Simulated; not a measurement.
# Te2Au (C2/m): reference runs

Aim: a first look at Te2Au with PBEsol, on the cell as given and on a disturbed one, and energy against volume gives the equilibrium volume and stiffness.

All numbers are computed with an electronic-structure code; they aren't measurements. Logs are shortened: lines on timing, memory, paths and dates and some standing lists are left out, and cuts for length are marked.

### 1 The structure

Symmetry: C2/m, No. 12, monoclinic system. Conventional cell: a = 7.195 Å, b = 4.415 Å, c = 5.070 Å, α = 90.00°, β = 90.04°, γ = 90.00°. Around Au (site symmetry 2/m) lie 6 Te at 2.67 to 2.98 Å. Te (site symmetry m) has 3 Au at 2.67 to 2.98 Å as nearest neighbours.

### 2 Single point, PBEsol

The input, input.yaml:

```yaml
crystal:
  lattice:
    - [3.59735, -2.2073, 0.0]
    - [3.59735, 2.2073, 0.0]
    - [-0.0033627501, 0.0, 5.0702988849]
  atoms:
    - { symbol: Au, position: [0.0, 0.0, 0.0] }
    - { symbol: Te, position: [0.31065, 0.31065, 0.71167] }
    - { symbol: Te, position: [0.68935, 0.68935, 0.28833] }
hamiltonian:
  xc: pbesol
  pseudopotentials: { kind: paw }
kpoints:
  mp_grid: { grid: [7, 7, 5] }
scf:
  occupations: { method: fermi_dirac, width: 0.05 }
output:
  forces: true
  stress: true
  eigenvalues: true
```

Potentials or basis: built-in PAW.

On the command line:

```sh
dft run input.yaml --threads 2 --pin off --max-ram 5632MiB --backend cpu --events-out ev --progress --plain --runs-dir out
```

Output:

```text
Warning: RAYON_NUM_THREADS=2 ignored (pool sized by the plan → 2); use --threads N
Engine: dft, x86_64-unknown-linux-gnu
Pseudopotentials: kind: paw
Pseudopotential: Au, paw, valence charge 19, recommended cutoff 420 eV (normal), Au.paw
Pseudopotential: Te, paw, valence charge 16, recommended cutoff 420 eV (normal), Te.paw
Functional definition: PBEsol
  exchange = pbesol_x
  correlation = pbesol_c
Crystal: 3 atoms, lattice volume = 80.521 Å³
Basis set: ecut = 420 eV, 1559 PW (Γ), exchange–correlation on 60×60×72 points (8 copies of the dense FFT grid, shifted against one another)
Bands: 31, of which v1, the nominal top of the filled ones, is band 26 counted from 1 (25 counted from 0)
Symmetry: 4 space group operations
Space group: C2/m (ITA 12), of the structure as read, at distance tolerance 4.3e-5 Å
k-points: 72 of 245
Non-local potential: Au, projectors of the file, l = 0: 3, l = 1: 2, l = 2: 2, l = 3: 1
Non-local potential: Te, projectors of the file, l = 0: 2, l = 1: 2, l = 2: 2, l = 3: 2
PAW form: soft (Blöchl's): semilocal exchange-correlation on the pseudo side does not see the compensation charge
PAW frozen core: Au, regenerated for the run's functional, and the local potential with it (the file was generated under x = pbe(κ = 0.804, μ = 0.2195149727645171), c = pbe(β = 0.06672455060314922))
PAW frozen core: Te, regenerated for the run's functional, and the local potential with it (the file was generated under x = pbe(κ = 0.804, μ = 0.2195149727645171), c = pbe(β = 0.06672455060314922))
PAW one-centre angular grid: Au, 590 points (default); XC on 64 Gauss nodes
PAW one-centre angular grid: Te, 590 points (default); XC on 64 Gauss nodes
Initial density: superposition of atomic densities (neutral atoms: chi_scale 0, normalization atom), corrected by the library's trained network
Initial wavefunctions: pseudopotential atomic-orbital guess
Functional: x = pbesol(κ = 0.804, μ = 0.12345679012345678), c = pbesol(β = 0.046)
SCF iter   1: F=—  HF=-26810.332598 eV  |F-HF|=—  |Δ(HF+E_count)|=         —  Δρ=3.55e-3  dr2=1.03e-2  ethr=1.77e-3  ⟨swp⟩=7.1  Hψ=9872  notcnv=0
preconditioner: auto → LDOS  [metal: Δε(μ)=0.026 eV  Ē_g=9.221 eV  σ=0.050 eV  W_gap=0.13  n_scr=22 (ndim 8)  ℏωp=19.8 eV  f_vac=0.014  D(μ)=1.47/eV (n_scr^D=8)  β→1.0]
SCF iter   2: F=—  HF=-26810.330862 eV  |F-HF|=—  |Δ(HF+E_count)|=   1.74e-3  Δρ=2.16e-3  dr2=3.57e-3  ethr=2.03e-5  ⟨swp⟩=2.0  Hψ=4952  notcnv=0  defer=16
preconditioner: auto → Kerker (q_TF=auto, 2.528 Å⁻¹)  [metal: Δε(μ)=0.023 eV  Ē_g=9.246 eV  σ=0.050 eV  W_gap=0.11  n_scr=22 (ndim 8)  ℏωp=19.8 eV  f_vac=0.010  D(μ)=1.47/eV (n_scr^D=8)  β→0.5]
SCF iter   3: F=—  HF=-26810.329361 eV  |F-HF|=—  |Δ(HF+E_count)|=   1.50e-3  Δρ=4.98e-4  dr2=1.99e-4  ethr=6.99e-6  ⟨swp⟩=2.3  Hψ=3849  notcnv=0  defer=16
SCF iter   4: F=—  HF=-26810.329396 eV  |F-HF|=—  |Δ(HF+E_count)|=   3.50e-5  Δρ=1.48e-4  dr2=2.48e-5  ethr=3.90e-7  ⟨swp⟩=2.0  Hψ=2926  notcnv=0  defer=16
SCF iter   5: F=—  HF=-26810.329395 eV  |F-HF|=—  |Δ(HF+E_count)|=   4.93e-7  Δρ=5.02e-5  dr2=4.27e-6  ethr=4.86e-8  ⟨swp⟩=2.0  Hψ=2954  notcnv=0  defer=16
SCF iter   6: F=—  HF=-26810.329395 eV  |F-HF|=—  |Δ(HF+E_count)|=   2.90e-8  Δρ=1.77e-5  dr2=4.62e-7  ethr=8.37e-9  ⟨swp⟩=2.3  Hψ=2993  notcnv=0  defer=16
SCF iter   7: F=-26810.329395 eV  HF=-26810.329395 eV  |F-HF|=1.97e-8  |Δ(HF+E_count)|=   5.37e-9  Δρ=5.93e-6  dr2=5.75e-8  ethr=1.96e-10  ⟨swp⟩=7.2  Hψ=9605  notcnv=0
SCF 1 converged in 7 iterations: F = -26810.329395 eV  dr2 = 5.75e-8
SCF converged after 7 iterations
Free energy (F): -26810.329395 eV
Harris-Foulkes:  -26810.329395 eV  (|F-HF|=1.97e-8)
Internal energy: -26810.317002 eV  (E = F + TS)
E sigma→0 (E₀):  -26810.323199 eV
Entropy (-TS):   -0.012394 eV (-4.131 meV/atom)
Fermi energy:    11.921162 eV
--- Per-component energies (eV) ---
  E_band       = -814.238225
  E_kinetic    = 965.136217
  E_local      = -4727.752712  (includes V_loc(G=0)·N_el)
  E_nonlocal   = -539.706571
  E_hartree    = 2547.066369
  E_xc         = -473.272686
  E_vxc        = -482.853356  (∫ρ·V_xc dr)
  E_paw        = -18734.376360  (= ΣΔE_a)
  E_vpaw       = -1123.200101  (= ΣTr[D̂ρ^β])
  E_aug_tail   = 0.001050  (compensation charges beyond the density's cutoff)
  E_ewald      = -5848.471418
  E_core_change = 1.059109  (= ΣΔE_core)
  E_smearing   = -0.012394  (= −TS)
  E_closure    = -0.000000  (closes the sum)
  Σ components = -26810.329395   (vs F -26810.329395, Δ=0.00e0)
--- Forces (eV/Å), atoms counted from 1 ---
  atom   1  Au    -0.00000000     0.00000000     0.00000000
  atom   2  Te     0.11760090     0.00000000    -0.05811685
  atom   3  Te    -0.11760090    -0.00000000     0.05811685
  max |Σ_I F_I| component: 0.00e0 eV/Å
--- Stress (GPa, compression-positive) ---
       -0.762388      -0.000000      -0.997779
       -0.000000      -4.508644      -0.000000
       -0.997780      -0.000000      -1.902582
  P = ⅓ Tr σ = -2.3912 GPa (-23.912 kbar)
--- Band table (eV; the first three rows and the last of 72) ---
  k-point 0: bands = ["-94.0875", "-45.6191", "-45.4165", "-45.3813", "-25.3945", "-25.3814", "-25.3662", "-25.3544", "-25.3517", "-25.3424", "-25.3407", "-25.3388", "-25.3340", "-25.3249", "-1.4707", "1.8455", "5.6419", "6.2485", "6.3431", "7.4878", "7.5324", "8.4176", "10.8859", "10.9211", "11.8926", "11.9401", "12.7201", "14.5435", "14.8486", "16.6341", "18.8833"]
  k-point 1: bands = ["-94.0875", "-45.6191", "-45.4165", "-45.3813", "-25.3932", "-25.3811", "-25.3664", "-25.3538", "-25.3538", "-25.3437", "-25.3407", "-25.3381", "-25.3327", "-25.3254", "-1.2762", "1.2840", "6.0851", "6.3872", "6.4079", "7.4707", "7.5423", "8.5339", "10.4630", "10.7487", "11.8011", "12.3686", "12.4812", "14.4847", "15.7171", "16.4753", "18.1744"]
  k-point 2: bands = ["-94.0875", "-45.6191", "-45.4165", "-45.3813", "-25.3909", "-25.3807", "-25.3667", "-25.3571", "-25.3526", "-25.3457", "-25.3404", "-25.3374", "-25.3312", "-25.3262", "-0.7326", "0.2938", "6.2009", "6.5227", "7.0302", "7.4441", "7.5972", "9.1151", "10.0061", "10.3909", "10.5820", "12.9432", "12.9515", "15.4233", "16.2831", "16.3493", "17.0973"]
  k-point 71: bands = ["-94.0874", "-45.6197", "-45.4168", "-45.3815", "-25.3896", "-25.3796", "-25.3671", "-25.3575", "-25.3486", "-25.3438", "-25.3393", "-25.3385", "-25.3320", "-25.3286", "0.0989", "0.9562", "5.8651", "6.4088", "6.7393", "7.3063", "7.5786", "7.6782", "7.8403", "8.7373", "9.6378", "11.7236", "13.0859", "15.9876", "17.0740", "19.4538", "19.5646"]
```

Wall time 4.3 s (2 threads of AMD EPYC 7R13 (Zen 3), shared host); peak memory 0.48 GiB.

Results:

- Free energy: -26810.3294 eV
- Pressure: -2.4 GPa
- Largest force: 0.131 eV/Å
- Band gap on the k mesh: none (metal or under the smearing width)

Forces in eV/Å, atoms in the order of the input:
```
Au   0.000  0.000  0.000
Te   0.118  0.000 -0.058
Te  -0.118  0.000  0.058
```

Stress tensor (GPa, compression positive):
```
-0.76  0.00 -1.00
 0.00 -4.51  0.00
-1.00  0.00 -1.90
```

Caveat: the PAW data sets come from PBE, with cores solved anew for the run's functional, which leaves a small shift of forces and pressure. Spin-orbit coupling is left out, which matters for the levels of Au, Te.

### 3 Single point, PBEsol (atoms moved at random, drawn with an rms of 0.05 Å)

Edit input.yaml of step 2 so:

```diff
@@ -6,5 +6,5 @@
   atoms:
-    - { symbol: Au, position: [0.0, 0.0, 0.0] }
-    - { symbol: Te, position: [0.31065, 0.31065, 0.71167] }
-    - { symbol: Te, position: [0.68935, 0.68935, 0.28833] }
+    - { symbol: Au, position: [0.007522, 0.00842, 0.005879] }
+    - { symbol: Te, position: [0.307933, 0.312211, 0.712149] }
+    - { symbol: Te, position: [0.686302, 0.69557, 0.285751] }
 hamiltonian:
```

Potentials or basis: built-in PAW.

On the command line:

```sh
dft run input.yaml --threads 2 --pin off --max-ram 5632MiB --backend cpu --events-out ev --progress --plain --runs-dir out
```

Output:

```text
Warning: RAYON_NUM_THREADS=2 ignored (pool sized by the plan → 2); use --threads N
Engine: dft, x86_64-unknown-linux-gnu
Pseudopotentials: kind: paw
Pseudopotential: Au, paw, valence charge 19, recommended cutoff 420 eV (normal), Au.paw
Pseudopotential: Te, paw, valence charge 16, recommended cutoff 420 eV (normal), Te.paw
Functional definition: PBEsol
  exchange = pbesol_x
  correlation = pbesol_c
Crystal: 3 atoms, lattice volume = 80.521 Å³
Basis set: ecut = 420 eV, 1559 PW (Γ), exchange–correlation on 60×60×72 points (8 copies of the dense FFT grid, shifted against one another)
Bands: 31, of which v1, the nominal top of the filled ones, is band 26 counted from 1 (25 counted from 0)
Symmetry: 1 space group operations
Space group: P1 (ITA 1), of the structure as read, at distance tolerance 4.3e-5 Å
k-points: 123 of 245 (time reversal used)
Non-local potential: Au, projectors of the file, l = 0: 3, l = 1: 2, l = 2: 2, l = 3: 1
Non-local potential: Te, projectors of the file, l = 0: 2, l = 1: 2, l = 2: 2, l = 3: 2
PAW form: soft (Blöchl's): semilocal exchange-correlation on the pseudo side does not see the compensation charge
PAW frozen core: Au, regenerated for the run's functional, and the local potential with it (the file was generated under x = pbe(κ = 0.804, μ = 0.2195149727645171), c = pbe(β = 0.06672455060314922))
PAW frozen core: Te, regenerated for the run's functional, and the local potential with it (the file was generated under x = pbe(κ = 0.804, μ = 0.2195149727645171), c = pbe(β = 0.06672455060314922))
PAW one-centre angular grid: Au, 590 points (default); XC on 64 Gauss nodes
PAW one-centre angular grid: Te, 590 points (default); XC on 64 Gauss nodes
Initial density: superposition of atomic densities (neutral atoms: chi_scale 0, normalization atom), corrected by the library's trained network
Initial wavefunctions: pseudopotential atomic-orbital guess
Functional: x = pbesol(κ = 0.804, μ = 0.12345679012345678), c = pbesol(β = 0.046)
SCF iter   1: F=—  HF=-26810.319238 eV  |F-HF|=—  |Δ(HF+E_count)|=         —  Δρ=3.54e-3  dr2=1.02e-2  ethr=1.77e-3  ⟨swp⟩=7.0  Hψ=16846  notcnv=0
preconditioner: auto → LDOS  [metal: Δε(μ)=0.016 eV  Ē_g=9.240 eV  σ=0.050 eV  W_gap=0.08  n_scr=22 (ndim 8)  ℏωp=19.8 eV  f_vac=0.014  D(μ)=1.47/eV (n_scr^D=8)  β→1.0]
SCF iter   2: F=—  HF=-26810.317561 eV  |F-HF|=—  |Δ(HF+E_count)|=   1.68e-3  Δρ=2.14e-3  dr2=3.52e-3  ethr=2.00e-5  ⟨swp⟩=2.0  Hψ=8458  notcnv=0  defer=29
preconditioner: auto → Kerker (q_TF=auto, 2.528 Å⁻¹)  [metal: Δε(μ)=0.016 eV  Ē_g=9.267 eV  σ=0.050 eV  W_gap=0.08  n_scr=22 (ndim 8)  ℏωp=19.8 eV  f_vac=0.010  D(μ)=1.48/eV (n_scr^D=8)  β→0.5]
SCF iter   3: F=—  HF=-26810.316061 eV  |F-HF|=—  |Δ(HF+E_count)|=   1.50e-3  Δρ=4.98e-4  dr2=1.97e-4  ethr=6.90e-6  ⟨swp⟩=2.0  Hψ=6537  notcnv=0  defer=29
SCF iter   4: F=—  HF=-26810.316097 eV  |F-HF|=—  |Δ(HF+E_count)|=   3.60e-5  Δρ=1.45e-4  dr2=2.43e-5  ethr=3.87e-7  ⟨swp⟩=2.1  Hψ=5115  notcnv=0  defer=29
SCF iter   5: F=—  HF=-26810.316100 eV  |F-HF|=—  |Δ(HF+E_count)|=   2.51e-6  Δρ=5.13e-5  dr2=4.43e-6  ethr=4.77e-8  ⟨swp⟩=2.0  Hψ=5057  notcnv=0  defer=29
SCF iter   6: F=—  HF=-26810.316100 eV  |F-HF|=—  |Δ(HF+E_count)|=   2.07e-8  Δρ=1.82e-5  dr2=4.97e-7  ethr=8.69e-9  ⟨swp⟩=2.7  Hψ=5697  notcnv=0  defer=29
SCF iter   7: F=-26810.316100 eV  HF=-26810.316100 eV  |F-HF|=2.08e-8  |Δ(HF+E_count)|=   2.12e-9  Δρ=6.04e-6  dr2=6.08e-8  ethr=1.96e-10  ⟨swp⟩=7.2  Hψ=16432  notcnv=0
SCF 1 converged in 7 iterations: F = -26810.316100 eV  dr2 = 6.08e-8
SCF converged after 7 iterations
Free energy (F): -26810.316100 eV
Harris-Foulkes:  -26810.316100 eV  (|F-HF|=2.08e-8)
Internal energy: -26810.303722 eV  (E = F + TS)
E sigma→0 (E₀):  -26810.309911 eV
Entropy (-TS):   -0.012377 eV (-4.126 meV/atom)
Fermi energy:    11.933042 eV
--- Per-component energies (eV) ---
  E_band       = -814.592961
  E_kinetic    = 965.311897
  E_local      = -4740.462419  (includes V_loc(G=0)·N_el)
  E_nonlocal   = -539.716887
  E_hartree    = 2553.212802
  E_xc         = -473.350735
  E_vxc        = -482.956525  (∫ρ·V_xc dr)
  E_paw        = -18734.380123  (= ΣΔE_a)
  E_vpaw       = -1123.199780  (= ΣTr[D̂ρ^β])
  E_aug_tail   = 0.001028  (compensation charges beyond the density's cutoff)
  E_ewald      = -5841.978395
  E_core_change = 1.059109  (= ΣΔE_core)
  E_smearing   = -0.012377  (= −TS)
  E_closure    = -0.000000  (closes the sum)
  Σ components = -26810.316100   (vs F -26810.316100, Δ=0.00e0)
--- Forces (eV/Å), atoms counted from 1 ---
  atom   1  Au    -0.34917224     0.04311295     0.00081982
  atom   2  Te     0.33015022    -0.01520661    -0.14559364
  atom   3  Te     0.01900580    -0.02790539     0.14477245
  max |Σ_I F_I| component: 1.62e-5 eV/Å
--- Stress (GPa, compression-positive) ---
       -0.300865       0.027764      -1.183095
        0.027764      -4.227473      -0.049416
       -1.183096      -0.049416      -1.647358
  P = ⅓ Tr σ = -2.0586 GPa (-20.586 kbar)
--- Band table (eV; the first three rows and the last of 123) ---
  k-point 0: bands = ["-94.1067", "-45.6455", "-45.4341", "-45.3975", "-25.3999", "-25.3932", "-25.3593", "-25.3572", "-25.3503", "-25.3472", "-25.3376", "-25.3236", "-25.3173", "-25.3106", "-1.4735", "1.8298", "5.6169", "6.2220", "6.3118", "7.4639", "7.5070", "8.4125", "10.8920", "10.9104", "11.9199", "11.9790", "12.7660", "14.5325", "14.8274", "16.5999", "18.9229"]
  k-point 1: bands = ["-94.1067", "-45.6455", "-45.4341", "-45.3975", "-25.3989", "-25.3931", "-25.3592", "-25.3577", "-25.3505", "-25.3472", "-25.3383", "-25.3237", "-25.3171", "-25.3106", "-1.2778", "1.2681", "6.0413", "6.3657", "6.3829", "7.4467", "7.5183", "8.5314", "10.4865", "10.7550", "11.8092", "12.3791", "12.5189", "14.4875", "15.6950", "16.4498", "18.1967"]
  k-point 2: bands = ["-94.1067", "-45.6455", "-45.4341", "-45.3976", "-25.3972", "-25.3929", "-25.3595", "-25.3581", "-25.3508", "-25.3473", "-25.3392", "-25.3238", "-25.3169", "-25.3105", "-0.7260", "0.2703", "6.1576", "6.4885", "7.0008", "7.4195", "7.5773", "9.1193", "10.0364", "10.3992", "10.6097", "12.9326", "12.9572", "15.4269", "16.2788", "16.3412", "17.1143"]
  k-point 122: bands = ["-94.1067", "-45.6459", "-45.4346", "-45.3976", "-25.3927", "-25.3912", "-25.3628", "-25.3568", "-25.3510", "-25.3491", "-25.3371", "-25.3257", "-25.3165", "-25.3099", "0.2264", "0.4812", "5.9331", "6.4660", "6.6771", "7.1946", "7.5710", "7.7515", "8.4187", "8.6792", "10.8993", "11.5782", "12.3738", "15.8480", "16.4381", "18.2329", "19.1000"]
```

Wall time 11 s (2 threads of AMD EPYC 7R13 (Zen 3), shared host); peak memory 0.53 GiB.

What came out:

| Property | Result |
| --- | --- |
| Free energy | -26810.3161 eV |
| Pressure | -2.1 GPa |
| Largest force | 0.361 eV/Å |
| Band gap on the k mesh | none (metal or under the smearing width) |

Forces on the atoms (eV/Å):
```
Au  -0.349  0.043  0.001
Te   0.330 -0.015 -0.146
Te   0.019 -0.028  0.145
```

Stress tensor (GPa, compression positive):
```
-0.30  0.03 -1.18
 0.03 -4.23 -0.05
-1.18 -0.05 -1.65
```

Caveat: the PAW data sets come from PBE, with cores solved anew for the run's functional, which leaves a small shift of forces and pressure.

### 4 Single point, PBEsol, 25.23 Å³/atom (volume scaled by 0.94)

The input, input.yaml:

```yaml
crystal:
  lattice:
    - [3.5239140882, -2.1622404178, 0.0]
    - [3.5239140882, 2.1622404178, 0.0]
    - [-0.0032941033, 0.0, 4.9667943547]
  atoms:
    - { symbol: Au, position: [0.0, 0.0, 0.0] }
    - { symbol: Te, position: [0.31065, 0.31065, 0.71167] }
    - { symbol: Te, position: [0.68935, 0.68935, 0.28833] }
hamiltonian:
  xc: pbesol
  pseudopotentials: { kind: paw }
kpoints:
  mp_grid: { grid: [7, 7, 5] }
scf:
  occupations: { method: fermi_dirac, width: 0.05 }
output:
  forces: true
  stress: true
  eigenvalues: true
```

On the command line:

```sh
dft run input.yaml --threads 2 --pin off --max-ram 5632MiB --backend cpu --events-out ev --progress --plain --runs-dir out
```

It took 3.9 s on 2 threads of AMD EPYC 7R13 (Zen 3), shared host; peak memory 0.48 GiB.

It converged, with:

- Free energy: -26810.3306 eV
- Pressure: 2.6 GPa
- Largest force: 0.535 eV/Å
- Band gap on the k mesh: none (metal or under the smearing width)

Caveat: the PAW data sets come from PBE, with cores solved anew for the run's functional, which leaves a small shift of forces and pressure.

### 5 Single point, PBEsol, 25.77 Å³/atom (volume scaled by 0.96)

Edit input.yaml of step 4 so:

```diff
@@ -2,5 +2,5 @@
   lattice:
-    - [3.5239140882, -2.1622404178, 0.0]
-    - [3.5239140882, 2.1622404178, 0.0]
-    - [-0.0032941033, 0.0, 4.9667943547]
+    - [3.5487312022, -2.1774679647, 0.0]
+    - [3.5487312022, 2.1774679647, 0.0]
+    - [-0.003317302, 0.0, 5.0017729322]
   atoms:
```

On the command line:

```sh
dft run input.yaml --threads 2 --pin off --max-ram 5632MiB --backend cpu --events-out ev --progress --plain --runs-dir out
```

It took 3.9 s on 2 threads of AMD EPYC 7R13 (Zen 3), shared host; peak memory 0.48 GiB.

It converged, with:

```yaml
Free_energy: -26810.3473 eV
Pressure: 0.7 GPa
Largest_force: 0.388 eV/Å
Band_gap_on_the_k_mesh: none (metal or under the smearing width)
```

Caveat: the PAW data sets come from PBE, with cores solved anew for the run's functional, which leaves a small shift of forces and pressure.

### 6 Single point, PBEsol, 26.30 Å³/atom (volume scaled by 0.98)

Edit input.yaml of step 5 so:

```diff
@@ -2,5 +2,5 @@
   lattice:
-    - [3.5487312022, -2.1774679647, 0.0]
-    - [3.5487312022, 2.1774679647, 0.0]
-    - [-0.003317302, 0.0, 5.0017729322]
+    - [3.5732059839, -2.1924854597, 0.0]
+    - [3.5732059839, 2.1924854597, 0.0]
+    - [-0.0033401806, 0.0, 5.036269008]
   atoms:
@@ -20 +20,5 @@
   eigenvalues: true
+  write_density: true
+  write_potential: true
+  elf: true
+  volumetric_format: npy
```

Potentials or basis: built-in PAW.

On the command line:

```sh
dft run input.yaml --threads 2 --pin off --max-ram 5632MiB --backend cpu --events-out ev --progress --plain --runs-dir out
```

Run time: 5.5 s. Hardware: 2 threads of AMD EPYC 7R13 (Zen 3), shared host; peak memory 0.49 GiB.

Results (log left out):

```
Free energy            : -26810.3462 eV
Pressure               : -0.9 GPa
Largest force          : 0.253 eV/Å
Band gap on the k mesh : none (metal or under the smearing width)
```

Caveat: the PAW data sets come from PBE, with cores solved anew for the run's functional, which leaves a small shift of forces and pressure.

(Part 1 of 2 ends here.)
